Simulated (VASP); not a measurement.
Set up this calculation in VASP 6.6.1, as the native input.

- Task: relaxation of cell and atoms
- Functional: PBE
- Potentials or basis: VASP PAW PBE potentials, release 64 (Hf_pv, Ir)
- Cutoff: 600 eV
- k mesh: 4 × 4 × 4
- Occupations: gaussian, width 0.1 eV
- Spin: no spin polarisation
- Dipole correction: no
- Further INCAR settings: ALGO = Normal; EDIFF = 1e-07; IBRION = 2; EDIFFG = -0.04; NSW = 60; ISIF = 3

The structure of HfIr3 lies in POSCAR:

```
HfIr3
1.0
    3.9430580000      0.0000000000      0.0000000000
    0.0000000000      3.9430580000      0.0000000000
    0.0000000000      0.0000000000      3.9430580000
Hf Ir
1 3
Direct
    0.0000000000      0.0000000000      0.0000000000
    0.0000000000      0.5000000000      0.5000000000
    0.5000000000      0.5000000000      0.0000000000
    0.5000000000      0.0000000000      0.5000000000
```

The cell comes from a database or a generator and needn't be the stable form of this composition.

These files were run (other wordings do the same):

INCAR

```
SYSTEM = HfIr3
PREC     = Accurate       ! precision mode
ENCUT    = 600            ! plane-wave cutoff, eV
EDIFF    = 1E-7           ! SCF threshold, eV
ISMEAR   = 0              ! smearing method
SIGMA    = 0.1            ! smearing width, eV
LREAL    = .False.        ! projectors in reciprocal space
LASPH    = .True.         ! aspherical terms in the spheres
NELM     = 100            ! most SCF steps
ALGO     = Normal         ! electronic algorithm
ISIF     = 3              ! what is computed and relaxed
LWAVE    = .False.        ! write WAVECAR
LCHARG   = .False.        ! write CHGCAR
GGA      = PE             ! functional
IBRION   = 2              ! ionic algorithm
NSW      = 60             ! ionic steps
EDIFFG   = -0.04          ! ionic threshold
```

KPOINTS

```
Automatic mesh
0
Gamma
  4 4 4
  0 0 0
```

Potentials or basis: VASP PAW PBE potentials, release 64 (Hf_pv, Ir).

Run with:

```console
$ cat potpaw_PBE.64/Hf_pv/POTCAR potpaw_PBE.64/Ir/POTCAR > POTCAR
$ mpirun -np 1 vasp_std > vasp.out
```

It gave:

The relaxed volume is 15.57 Å³/atom. The relaxed cell is a = 3.964 Å, b = 3.964 Å, c = 3.964 Å, α = 90.00°, β = 90.00°, γ = 90.00°. The space group after relaxing (to 0.05 Å) is Pm-3m (No. 221), the energy gained by relaxing is 3.4 meV/atom and the ionic steps are 3. The pressure after relaxing is -0.1 GPa. The band gap on the k mesh is none (metal or under the smearing width).

Caveat: the k mesh is coarse (spacing up to 0.40 Å⁻¹), so the values aren't converged.

Wall time 54 s on 1 thread of Intel(R) Xeon(R) Platinum 8488C (Sapphire Rapids), on a shared host, peak memory 0.19 GiB.
